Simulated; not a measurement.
A first try at a check of PAW against all-electron LAPW of NbC, space group Fm-3m, using the program, Python API.

The script, `paw_lapw.py`:
```python
"""Checking the PAW result for NbC with LAPW."""

import dft as az
import numpy as np
from tabulate import tabulate

XC = "PBEsol"
K_LENGTH = 29
SMEARING_WIDTH = 0.05


def count_gap(report):
    # lowest empty less highest filled band, counting bands; zero where they overlap
    return max(report.get("gap_by_band_count_ev") or 0.0, 0.0)

xtal = (
    az.Lattice.of((0.0, 2.23455, 2.23455), (2.23455, 0.0, 2.23455), (2.23455, 2.23455, 0.0))
    .atom("Nb", (0.0, 0.0, 0.0))
    .atom("C", (0.5, 0.5, 0.5))
)

calculation = (
    xtal.calculation()
    .functional(XC)
    .kpoints(length=K_LENGTH)
    .occupations(az.OccupationsMethod.METHFESSEL_PAXTON, width=SMEARING_WIDTH)
    .stress()
    .forces()
    .band_table()
)
variants = {
    "PAW": calculation.pseudopotentials("paw"),
    "LAPW": calculation.pseudopotentials("all_electron", lapw=True),
}
# totals differ by the cores that each treatment holds, so compare what does not depend on them
rows = []
for label, variant in variants.items():
    report = variant.run(cores=2).report
    levels = np.array(report["eigenvalues_ev"][0]) - report["fermi_energy_ev"]
    print(label, "levels at the first k-point near E_F:", np.round(levels[np.abs(levels) < 5], 3))
    rows.append((label, report["n_electrons"], np.trace(report["stress_gpa"]) / 3, count_gap(report)))
print(tabulate(rows, headers=["treatment", "electrons in bands", "P GPa", "gap by band count eV"], floatfmt=".4f", tablefmt="pipe"))
```

```console
$ python paw_lapw.py
Traceback (most recent call last):
  File "paw_lapw.py", line 38, in <module>
    report = variant.run(cores=2).report
             ~~~~~~~~~~~^^^^^^^^^
TypeError: Calculation.run() got an unexpected keyword argument 'cores'
$ echo $?
1
```

Why does it end like this?

The fault: run() has no such keyword. The correction:

```diff
--- before
+++ after
@@ -37,3 +37,3 @@
 for label, variant in variants.items():
-    report = variant.run(cores=2).report
+    report = variant.run().report
     levels = np.array(report["eigenvalues_ev"][0]) - report["fermi_energy_ev"]
```

With that change:

Running `python paw_lapw.py` prints:
```text
DeckWarning: basis.ecutwfc = 420 eV, auto-derived from the records' recommended cutoffs: set by Nb (normal level)
PAW levels at the first k-point near E_F: [-1.44  -1.44  -1.44  -0.313 -0.313 -0.313  0.241  0.241]
LAPW levels at the first k-point near E_F: [-1.441 -1.441 -1.441 -0.316 -0.316 -0.316  0.239  0.239]
| treatment   |   electrons in bands |   P GPa |   gap by band count eV |
|:------------|---------------------:|--------:|-----------------------:|
| PAW         |              17.0000 | -4.0441 |                 0.0000 |
| LAPW        |              37.0000 | -4.0857 |                 0.0000 |
```
(Warnings from the package without file and line.)

What to keep in mind:
- The computed bands are complete only to about 0.2 eV above the Fermi level.
- The mesh is modest for a metal, so energies can be off by several to tens of meV an atom and pressures by half a GPa or more; differences at equal mesh fare better.
- A gap by band count of zero or less means overlapping bands, a metal, and at an odd count of electrons it is no gap at all.
- The starting cell is as deposited in a crystallographic database; the results hold for this polymorph, which needn't be the stable one.
- Gaps and levels are Kohn-Sham values on a finite set of k-points, without spin-orbit coupling.
- Pressure is positive in compression; the treatments may keep other shells as core, so totals and counts of electrons can differ.
- Wall time of the script: 15 s on 1 thread of Arm Neoverse V1, with other jobs on the host, peak memory 0.5 GiB.
